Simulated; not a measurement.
# CuAu3 (Pm-3m): a series of runs

The runs below take CuAu3 through single point, with PBE0, PBEsol0, B3LYP, r2SCAN0, r2SCANh.

Everything below comes from runs of the program. Logs are shortened: lines on timing, memory, paths and dates and some standing lists are left out, and cuts for length are marked.

### Step 1. The crystal as given

Symmetry: Pm-3m, No. 221, cubic system. The conventional cell has a = 3.980 Å, b = 3.980 Å, c = 3.980 Å, α = 90.00°, β = 90.00°, γ = 90.00°. Au (site symmetry 4/mmm) has 8 Au at 2.81 Å and 4 Cu at 2.81 Å as nearest neighbours. Around Cu (site symmetry m-3m) lie 12 Au at 2.81 Å.

### Step 2. Single point, PBE0

Input file input:

```
crystal:
  lattice:
    - [3.98, 0.0, 0.0]
    - [0.0, 3.98, 0.0]
    - [0.0, 0.0, 3.98]
  atoms:
    - { symbol: Au, position: [0.5, 0.5, 0.0] }
    - { symbol: Au, position: [0.5, 0.0, 0.5] }
    - { symbol: Au, position: [0.0, 0.5, 0.5] }
    - { symbol: Cu, position: [0.0, 0.0, 0.0] }
hamiltonian:
  xc: pbe0
  pseudopotentials: { kind: paw }
kpoints:
  mp_grid: { grid: [4, 4, 4] }
scf:
  occupations: { method: fermi_dirac, width: 0.05 }
output:
  forces: true
  stress: true
  eigenvalues: true
  write_density: true
  write_potential: true
  elf: true
  volumetric_format: npy
```

Potentials or basis: built-in PAW.

Log:

```text
Warning: output.stress: scf.convergence.dr2_threshold = 1e-7 eV (the SCF's general default) is looser than the 4e-10 eV advised for a printed stress (1e-10 eV for each atom of the cell: 4). What an SCF threshold leaves in a stress goes as its square root, and in the free energy as the threshold itself, and one threshold admits the most on a small cell: of the crystals measured, under no hybrid functional and no lock of the moments, on runs that ended without the residual-converged pass, on stresses that held no estimate of that error, the worst erred by over 100 MPa in a component at 1e-7 eV an atom and by under 5 at 1e-10. Set scf.convergence.dr2_threshold to 4e-10 eV or tighter. The threshold is an SCF's pass mark: one that does not reach it within its budget of iterations ends unconverged, or closes short of it on a stop that the run arms, and scf.convergence.dr2_threshold's page says what that costs each kind of run
Warning: output.stress: scf.exx.energy_threshold = 1e-6 eV is looser than the 4e-8 eV advised for a stress under a hybrid functional (1e-8 eV for each atom of the cell: 4). Every SCF of the exchange loop can meet its threshold on dr2 while the loop round them stops early: no threshold on dr2 bounds what that leaves in the stress. Set scf.exx.energy_threshold to 4e-8 eV or tighter. The threshold is the loop's pass mark: a loop that does not reach it within its budget of cycles ends unconverged, and scf.exx.energy_threshold's page has the law
GPUs: using 1 of 1 available (devices: 1).
Engine: dft, x86_64-unknown-linux-gnu
Pseudopotentials: kind: paw
Pseudopotential: Au, paw, valence charge 19, recommended cutoff 420 eV (normal), Au.paw
Pseudopotential: Cu, paw, valence charge 19, recommended cutoff 420 eV (normal), Cu.paw
Functional definition: PBE0
  parameter a = 0.25
  parameter kappa = 0.804
  parameter beta = 0.06672455060314922
  exchange = (1 - a)*pbe_x(kappa = kappa, mu = beta*pi^2/3) + a*exact_x
  correlation = pbe_c(beta = beta)
device memory: the entry about to start is reckoned to put 0.9 GiB on a device that reports 50.6 GiB free (of which the cap on the GPU budget leaves the run 18.0 GiB)
GPU FFT provider: cuFFT
GPU libraries: cuBLAS 13.8.2, cuFFT 12.4.0, cuSOLVER 12.3.4
Crystal: 4 atoms, lattice volume = 63.045 Å³
Basis set: ecut = 420 eV, 1237 PW (Γ), exchange–correlation on 54×54×54 points (8 copies of the dense FFT grid, shifted against one another)
Bands: 46, of which v1, the nominal top of the filled ones, is band 38 counted from 1 (37 counted from 0)
Symmetry: 48 space group operations
Space group: Pm-3m (ITA 221), of the structure as read, at distance tolerance 4.0e-5 Å
k-points: 10 of 64
Non-local potential: Au, projectors of the file, l = 0: 3, l = 1: 2, l = 2: 2, l = 3: 1
Non-local potential: Cu, projectors of the file, l = 0: 3, l = 1: 2, l = 2: 3, l = 3: 1
PAW form: soft (Blöchl's): semilocal exchange-correlation on the pseudo side does not see the compensation charge
PAW frozen core: Au, regenerated for the run's functional, and the local potential with it (the file was generated under x = pbe(κ = 0.804, μ = 0.2195149727645171), c = pbe(β = 0.06672455060314922))
PAW frozen core: Cu, regenerated for the run's functional, and the local potential with it (the file was generated under x = pbe(κ = 0.804, μ = 0.2195149727645171), c = pbe(β = 0.06672455060314922))
PAW one-centre angular grid: Au, 590 points (default); XC on 64 Gauss nodes
PAW one-centre angular grid: Cu, 590 points (default); XC on 64 Gauss nodes
Initial density: superposition of atomic densities (neutral atoms: chi_scale 0, normalization atom), corrected by the library's trained network
Initial wavefunctions: pseudopotential atomic-orbital guess
GPU buffer pool allocated for 19683 grid points (all kernels)
GPU transforms: local potential and band sums: pruned to the plane-wave sphere, on 27×27×27
Functional: x = pbe(κ = 0.804, μ = 0.2195149727645171), c = pbe(β = 0.06672455060314922), warm-up for x = 0.75 pbe(κ = 0.804, μ = 0.2195149727645171) + 0.25 exact, c = pbe(β = 0.06672455060314922)
SCF iter   1: F=—  HF=-46073.108565 eV  |F-HF|=—  |Δ(HF+E_count)|=         —  Δρ=5.91e-3  dr2=2.30e-2  ethr=1.77e-3  ⟨swp⟩=8.2  Hψ=1859  notcnv=0
preconditioner: auto → Kerker (q_TF=auto, 2.815 Å⁻¹)  [metal: Δε(μ)=0.157 eV  Ē_g=10.650 eV  σ=0.050 eV  W_gap=0.50  n_scr=26 (ndim 8)  ℏωp=31.0 eV  f_vac=0.000  D(μ)=3.14/eV (n_scr^D=26)]
[... 56 lines left out ...]
SCF iter   2: F=—  HF=-46072.537931 eV  |F-HF|=—  |Δ(HF+E_count)|=   8.69e-6  Δρ=3.06e-5  dr2=8.40e-6  ethr=4.32e-8  ⟨swp⟩=3.0  Hψ=987  notcnv=0
SCF iter   3: F=—  HF=-46072.538107 eV  |F-HF|=—  |Δ(HF+E_count)|=   1.76e-4  Δρ=1.18e-4  dr2=5.43e-6  ethr=2.60e-10  ⟨swp⟩=4.8  Hψ=1630  notcnv=0
SCF iter   4: F=—  HF=-46072.538106 eV  |F-HF|=—  |Δ(HF+E_count)|=   1.65e-6  Δρ=9.45e-6  dr2=7.93e-8  ethr=2.60e-10  ⟨swp⟩=4.0  Hψ=1418  notcnv=0
SCF iter   5: F=—  HF=-46072.538106 eV  |F-HF|=—  |Δ(HF+E_count)|=   2.23e-9  Δρ=2.43e-6  dr2=5.37e-8  ethr=3.81e-11  ⟨swp⟩=3.0  Hψ=935  notcnv=0
SCF iter   6: F=—  HF=-46072.538106 eV  |F-HF|=—  |Δ(HF+E_count)|=   4.19e-7  Δρ=8.23e-6  dr2=2.96e-8  ethr=3.42e-12 (applied; sched 2.90e-12)  ⟨swp⟩=5.0  Hψ=1500  notcnv=0  defer=1
SCF iter   7: F=-46072.538106 eV  HF=-46072.538106 eV  |F-HF|=1.43e-9  |Δ(HF+E_count)|=   8.29e-9  Δρ=1.67e-6  dr2=2.60e-9  ethr=2.91e-12 (applied; sched 2.90e-12)  ⟨swp⟩=4.0  Hψ=1286  notcnv=0
SCF 4 converged in 7 iterations: F = -46072.538106 eV  dr2 = 2.60e-9
  Residual-converged pass: ⟨swp⟩=2.0  Hψ=588  notcnv=0  max |occ|·‖R‖ = 2.4e-6 eV (tolerance 2.4e-6 eV)  dr2=2.60e-9  dr2_onsite=3.49e-10  max |Δocc| = 5.2e-16
hybrid outer 3: dexx = +5.606e-6 eV, tail = 2.20e-5 eV, Δε = 1.71e-2 eV (about 4.37e-4 eV left of the loop's levels)
GPU FFT provider: cuFFT
GPU libraries: cuBLAS 13.8.2, cuFFT 12.4.0, cuSOLVER 12.3.4
GPU buffer pool allocated for 19683 grid points (all kernels)
GPU transforms: local potential and band sums: pruned to the plane-wave sphere, on 27×27×27
Exchange kernel: α = 0.2500, full range, Wigner–Seitz truncation, v(0) = 8686.1835 eV·Å³, q-mesh 4×4×4, nearest image of the exchange supercell L = 15.92 Å, pair-density grid 20×20×20, without the augmentation charges, whose exchange is taken in its separable form by FFT convolution over the k-point mesh (sized by the pseudopotential files, 27×27×27 at the most), smooth part of the exact exchange by density-matrix convolution in up to 2.18 GiB of GPU memory as planned if the GPU has room (build and FFT work areas not counted)
Frozen-core exchange: fock
SCF iter   1: F=—  HF=-46072.538106 eV  |F-HF|=—  |Δ(HF+E_count)|=         —  Δρ=2.97e-6  dr2=3.08e-9  ethr=3.50e-10  ⟨swp⟩=6.1  Hψ=1076  notcnv=0
preconditioner: auto → none  [insulator: Δε(μ)=0.563 eV  Ē_g=13.321 eV  σ=0.050 eV  W_gap=0.92  n_scr=26 (ndim 8)  ℏωp=31.0 eV  f_vac=0.000  D(μ)=0.57/eV (n_scr^D=0)]
SCF iter   2: F=-46072.538106 eV  HF=-46072.538106 eV  |F-HF|=1.02e-10  |Δ(HF+E_count)|=  6.11e-10  Δρ=5.85e-7  dr2=2.93e-10  ethr=3.71e-12  ⟨swp⟩=3.9  Hψ=1103  notcnv=0
SCF 5 converged in 2 iterations: F = -46072.538106 eV  dr2 = 2.93e-10
  Residual-converged pass: ⟨swp⟩=2.0  Hψ=678  notcnv=0  max |occ|·‖R‖ = 2.4e-6 eV (tolerance 2.4e-6 eV)  dr2=2.95e-10  dr2_onsite=1.45e-11  max |Δocc| = 3.1e-17
hybrid outer 4: dexx = +7.861e-10 eV, tail = 6.87e-10 eV, Δε = 9.31e-5 eV (about 1.86e-5 eV left of the loop's levels), ΔF = 1.09e-28 eV/Å (tail 7.80e-29)
hybrid SCF converged: 4 outer / 21 inner (+8 warm-up), last move |dexx| = 7.86e-10 eV, tail = 6.87e-10 eV
Stability not checked: this state was not tested for a lower state beside it, because the functional holds exact exchange (a hybrid, or Hartree-Fock), whose exchange loop this test does not read (fock_operator; see scf.lower_state_search)
Free energy (F): -46072.538106 eV
Frozen-core exchange: fock
Harris-Foulkes:  -46072.538106 eV  (|F-HF|=1.02e-10)
Internal energy: -46072.532710 eV  (E = F + TS)
E sigma→0 (E₀):  -46072.535408 eV
Entropy (-TS):   -0.005396 eV (-1.349 meV/atom)
Fermi energy:    19.685883 eV
--- Per-component energies (eV) ---
  E_band       = -1182.684397
  E_kinetic    = 2118.940791
  E_local      = -9367.861455  (includes V_loc(G=0)·N_el)
  E_nonlocal   = 635.500321
  E_hartree    = 4093.933934
  E_xc         = -596.085354
  E_vxc        = -724.601085  (∫ρ·V_xc dr)
  E_exx        = -353.886009  (= α·E_x^exact, valence–valence)
  E_paw        = -30620.519267  (= ΣΔE_a)
  E_vpaw       = -1324.763739  (= ΣTr[D̂ρ^β])
  E_aug_tail   = 0.004704  (compensation charges beyond the density's cutoff)
  E_ewald      = -11976.562927
  E_core_change = -5.997448  (= ΣΔE_core)
  E_smearing   = -0.005396  (= −TS)
  E_closure    = 0.000000  (closes the sum)
  Σ components = -46072.538106   (vs F -46072.538106, Δ=0.00e0)
--- Forces (eV/Å), atoms counted from 1 ---
  atom   1  Au     0.00000000     0.00000000     0.00000000
  atom   2  Au     0.00000000    -0.00000000    -0.00000000
  atom   3  Au     0.00000000     0.00000000    -0.00000000
  atom   4  Cu     0.00000000    -0.00000000     0.00000000
  max |Σ_I F_I| component: 1.44e-28 eV/Å
--- Stress (GPa, compression-positive) ---
        5.296545       0.000000       0.000000
       -0.000000       5.296545       0.000000
        0.000000      -0.000000       5.296545
  P = ⅓ Tr σ = 5.2965 GPa (52.965 kbar)
--- Band table (eV; the first three rows and the last of 10) ---
  k-point 0: bands = ["-98.6521", "-90.9549", "-90.9354", "-90.9354", "-54.4644", "-54.4644", "-54.4644", "-41.2948", "-41.2948", "-41.2948", "-41.1349", "-41.1349", "-41.1349", "-41.0524", "-41.0524", "-41.0524", "8.3460", "10.5115", "11.3666", "11.3666", "11.3666", "11.4933", "11.4933", "14.0186", "14.0186", "14.0186", "15.3446", "15.3446", "16.3780", "16.3780", "16.5236", "16.7201", "16.7201", "16.7201", "17.1020", "17.1020", "17.1020", "21.3034", "21.3034", "21.3034", "27.0542", "27.0542", "28.0763", "30.8746", "30.8746", "30.8746"]
  k-point 1: bands = ["-98.6521", "-90.9523", "-90.9379", "-90.9353", "-54.4645", "-54.4645", "-54.4641", "-41.2769", "-41.2769", "-41.2593", "-41.1398", "-41.1398", "-41.1356", "-41.0876", "-41.0657", "-41.0657", "9.1562", "10.9730", "11.5720", "11.6512", "11.7989", "11.7989", "12.0507", "13.7232", "14.1525", "14.1525", "14.9004", "15.4374", "15.4374", "15.4634", "15.9349", "16.0522", "16.2644", "16.3417", "16.3417", "16.7064", "17.0856", "17.5514", "23.5409", "23.5409", "26.9608", "26.9918", "30.1333", "30.1333", "30.4899", "30.7646"]
  k-point 2: bands = ["-98.6520", "-90.9483", "-90.9418", "-90.9353", "-54.4643", "-54.4643", "-54.4638", "-41.2540", "-41.2540", "-41.1848", "-41.1617", "-41.1485", "-41.1485", "-41.1366", "-41.0789", "-41.0789", "10.5535", "11.6754", "11.6854", "11.8501", "12.7616", "12.7616", "12.9139", "13.3570", "13.4609", "13.4609", "14.3463", "14.4978", "14.8096", "14.8096", "15.0027", "15.7056", "15.7056", "15.7159", "15.8055", "16.0350", "16.6950", "17.0722", "26.4642", "26.7356", "26.7356", "26.8421", "27.3638", "27.3638", "29.4049", "30.7685"]
  k-point 9: bands = ["-98.6520", "-90.9418", "-90.9418", "-90.9418", "-54.4644", "-54.4644", "-54.4644", "-41.3835", "-41.2479", "-41.2479", "-41.2479", "-41.0863", "-41.0863", "-41.0511", "-41.0511", "-41.0511", "10.8739", "10.9566", "10.9566", "10.9566", "13.1762", "13.1762", "13.1762", "13.9519", "13.9519", "13.9519", "14.4732", "14.4732", "16.4605", "16.4605", "16.4787", "16.4787", "16.4787", "16.6198", "16.6198", "16.6198", "18.1634", "18.2804", "18.2804", "18.2804", "23.6738", "23.6738", "23.6738", "25.1454", "35.6682", "36.0481"]
```

Run time: 51 s. Hardware: 1 × NVIDIA H100 80GB HBM3 with 2 threads of AMD EPYC 7R13 (Zen 3), shared host; peak memory 2 GiB.

What came out:

* Free energy: -46072.5381 eV
* Pressure: 5.3 GPa
* Band gap on the k mesh: none (metal or under the smearing width)

Caveat: the k mesh is coarse (spacing up to 0.39 Å⁻¹), so the values aren't converged, least of all with exact exchange; the PAW data sets come from PBE, with cores solved anew for the run's functional, which leaves a small shift of forces and pressure; the thresholds are loose for stress.

### Step 3. Single point, PBEsol0

Changes to input since step 2:

```diff
@@ -11,3 +11,3 @@
 hamiltonian:
-  xc: pbe0
+  xc: { exchange: pbesol, correlation: pbesol, exx: { coeff: 0.25 } }
   pseudopotentials: { kind: paw }
```

Potentials or basis: built-in PAW.

Log:

```text
Warning: output.stress: scf.convergence.dr2_threshold = 1e-7 eV (the SCF's general default) is looser than the 4e-10 eV advised for a printed stress (1e-10 eV for each atom of the cell: 4). What an SCF threshold leaves in a stress goes as its square root, and in the free energy as the threshold itself, and one threshold admits the most on a small cell: of the crystals measured, under no hybrid functional and no lock of the moments, on runs that ended without the residual-converged pass, on stresses that held no estimate of that error, the worst erred by over 100 MPa in a component at 1e-7 eV an atom and by under 5 at 1e-10. Set scf.convergence.dr2_threshold to 4e-10 eV or tighter. The threshold is an SCF's pass mark: one that does not reach it within its budget of iterations ends unconverged, or closes short of it on a stop that the run arms, and scf.convergence.dr2_threshold's page says what that costs each kind of run
Warning: output.stress: scf.exx.energy_threshold = 1e-6 eV is looser than the 4e-8 eV advised for a stress under a hybrid functional (1e-8 eV for each atom of the cell: 4). Every SCF of the exchange loop can meet its threshold on dr2 while the loop round them stops early: no threshold on dr2 bounds what that leaves in the stress. Set scf.exx.energy_threshold to 4e-8 eV or tighter. The threshold is the loop's pass mark: a loop that does not reach it within its budget of cycles ends unconverged, and scf.exx.energy_threshold's page has the law
GPUs: using 1 of 1 available (devices: 1).
[... 4 set-up lines as earlier in the session ...]
Functional definition: unnamed
  parameter a_1 = 0.25
  exchange = (1 - a_1)*pbe_x(mu = 0.12345679012345678) + a_1*exact_x
  correlation = pbe_c(beta = 0.046)
device memory: the entry about to start is reckoned to put 0.9 GiB on a device that reports 50.8 GiB free (of which the cap on the GPU budget leaves the run 18.0 GiB)
GPU FFT provider: cuFFT
GPU libraries: cuBLAS 13.8.2, cuFFT 12.4.0, cuSOLVER 12.3.4
Crystal: 4 atoms, lattice volume = 63.045 Å³
Basis set: ecut = 420 eV, 1237 PW (Γ), exchange–correlation on 54×54×54 points (8 copies of the dense FFT grid, shifted against one another)
Bands: 46, of which v1, the nominal top of the filled ones, is band 38 counted from 1 (37 counted from 0)
[... 118 lines left out ...]
  E_kinetic    = 2118.166183
  E_local      = -9376.701945  (includes V_loc(G=0)·N_el)
  E_nonlocal   = 648.573725
  E_hartree    = 4088.236763
  E_xc         = -593.108836
  E_vxc        = -723.216966  (∫ρ·V_xc dr)
  E_exx        = -353.671162  (= α·E_x^exact, valence–valence)
  E_paw        = -30288.162210  (= ΣΔE_a)
  E_vpaw       = -1329.171145  (= ΣTr[D̂ρ^β])
  E_aug_tail   = 0.004553  (compensation charges beyond the density's cutoff)
  E_ewald      = -11976.562927
  E_core_change = -5.133395  (= ΣΔE_core)
  E_smearing   = -0.005404  (= −TS)
  E_closure    = -0.000001  (closes the sum)
  Σ components = -45738.364656   (vs F -45738.364656, Δ=0.00e0)
--- Forces (eV/Å), atoms counted from 1 ---
  atom   1  Au     0.00000000     0.00000000     0.00000000
  atom   2  Au     0.00000000    -0.00000000    -0.00000000
  atom   3  Au     0.00000000    -0.00000000    -0.00000000
  atom   4  Cu     0.00000000    -0.00000000    -0.00000000
  max |Σ_I F_I| component: 1.73e-28 eV/Å
--- Stress (GPa, compression-positive) ---
       -0.764296      -0.000000       0.000000
       -0.000000      -0.764296      -0.000000
        0.000000       0.000000      -0.764296
  P = ⅓ Tr σ = -0.7643 GPa (-7.643 kbar)
--- Band table (eV; the first three rows and the last of 10) ---
  k-point 0: bands = ["-98.5548", "-91.1532", "-91.1337", "-91.1337", "-54.4856", "-54.4856", "-54.4856", "-41.4443", "-41.4443", "-41.4443", "-41.2840", "-41.2840", "-41.2840", "-41.2013", "-41.2013", "-41.2013", "8.1485", "10.3556", "11.2118", "11.2118", "11.2118", "11.3373", "11.3373", "13.8706", "13.8706", "13.8706", "15.2046", "15.2046", "16.2343", "16.2343", "16.3932", "16.5742", "16.5742", "16.5742", "16.9700", "16.9700", "16.9700", "21.1078", "21.1078", "21.1078", "26.8704", "26.8704", "27.8937", "30.6763", "30.6763", "30.6763"]
  k-point 1: bands = ["-98.5548", "-91.1506", "-91.1362", "-91.1336", "-54.4856", "-54.4856", "-54.4852", "-41.4263", "-41.4263", "-41.4087", "-41.2889", "-41.2889", "-41.2847", "-41.2366", "-41.2147", "-41.2147", "8.9592", "10.8172", "11.4178", "11.4932", "11.6445", "11.6445", "11.8964", "13.5741", "14.0063", "14.0063", "14.7599", "15.2866", "15.2866", "15.3252", "15.7974", "15.9034", "16.1223", "16.1960", "16.1960", "16.5601", "16.9533", "17.3638", "23.3580", "23.3580", "26.7679", "26.7962", "29.9432", "29.9432", "30.3134", "30.5932"]
  k-point 2: bands = ["-98.5547", "-91.1466", "-91.1401", "-91.1336", "-54.4854", "-54.4854", "-54.4849", "-41.4033", "-41.4033", "-41.3341", "-41.3107", "-41.2976", "-41.2976", "-41.2857", "-41.2279", "-41.2279", "10.3652", "11.5018", "11.5237", "11.6967", "12.6094", "12.6094", "12.7628", "13.2065", "13.3076", "13.3076", "14.1906", "14.3431", "14.6678", "14.6678", "14.8623", "15.5496", "15.5496", "15.5820", "15.6508", "15.8860", "16.5485", "16.9396", "26.2639", "26.5493", "26.5493", "26.6380", "27.1866", "27.1866", "29.2459", "30.6101"]
  k-point 9: bands = ["-98.5547", "-91.1401", "-91.1401", "-91.1401", "-54.4856", "-54.4856", "-54.4856", "-41.5331", "-41.3972", "-41.3972", "-41.3972", "-41.2355", "-41.2355", "-41.2001", "-41.2001", "-41.2001", "10.7145", "10.7871", "10.7871", "10.7871", "13.0296", "13.0296", "13.0296", "13.8046", "13.8046", "13.8046", "14.3261", "14.3261", "16.3167", "16.3167", "16.3320", "16.3320", "16.3320", "16.4871", "16.4871", "16.4871", "17.9690", "18.0945", "18.0945", "18.0945", "23.4975", "23.4975", "23.4975", "24.9735", "35.4953", "35.8801"]
```

rho_z.tsv:

```text
# z_ang	rho[e/angstrom^3]
# format = dft-planar-average/11
# lattice	3.980000000	0.000000000	0.000000000
# lattice	0.000000000	3.980000000	0.000000000
# lattice	0.000000000	0.000000000	3.980000000
# sites	4
# site	79	1.990000000	1.990000000	0.000000000
# site	79	1.990000000	0.000000000	1.990000000
# site	79	0.000000000	1.990000000	1.990000000
# site	29	0.000000000	0.000000000	0.000000000
0.000000	2.781287e0
0.147407	2.444469e0
0.294815	1.736381e0
0.442222	1.103292e0
0.589630	6.862518e-1
0.737037	4.449544e-1
[... 19 lines left out ...]
3.685185	1.736381e0
3.832593	2.444469e0
```

v_z.tsv:

```text
# z_ang	v_es[eV]	v_tot[eV]
# format = dft-planar-average/11
# xc	{"exchange":"pbesol","correlation":"pbesol","exx":{"coeff":0.25,"omega":null}}
# density_cutoff_ev	1680
# datasets	Au=:simpson_from_first_knot:soft:fock:shift=-1073664	Cu=:simpson_from_first_knot:soft:fock:shift=-1116002
# lattice	3.980000000	0.000000000	0.000000000
# lattice	0.000000000	3.980000000	0.000000000
# lattice	0.000000000	0.000000000	3.980000000
# sites	4
# site	79	1.990000000	1.990000000	0.000000000
# site	79	1.990000000	0.000000000	1.990000000
# site	79	0.000000000	1.990000000	1.990000000
# site	29	0.000000000	0.000000000	0.000000000
0.000000	6.585156e0	-4.237123e0
0.147407	7.014814e0	-3.686955e0
0.294815	8.333575e0	-2.033108e0
0.442222	1.052685e1	6.331965e-1
0.589630	1.332507e1	3.941789e0
0.737037	1.604057e1	7.099345e0
[... 19 lines left out ...]
3.685185	8.333575e0	-2.033108e0
3.832593	7.014814e0	-3.686955e0
```

Wall time 48 s (1 × NVIDIA H100 80GB HBM3 with 2 threads of AMD EPYC 7R13 (Zen 3), shared host); peak memory 2 GiB.

What came out:

| Quantity | Value |
| --- | --- |
| Free energy | -45738.3647 eV |
| Pressure | -0.8 GPa |
| Band gap on the k mesh | none (metal or under the smearing width) |

Caveat: the k mesh is coarse (spacing up to 0.39 Å⁻¹), so the values aren't converged, least of all with exact exchange; the PAW data sets come from PBE, with cores solved anew for the run's functional, which leaves a small shift of forces and pressure; the thresholds are loose for stress.

(Continued in part 2 of 2.)
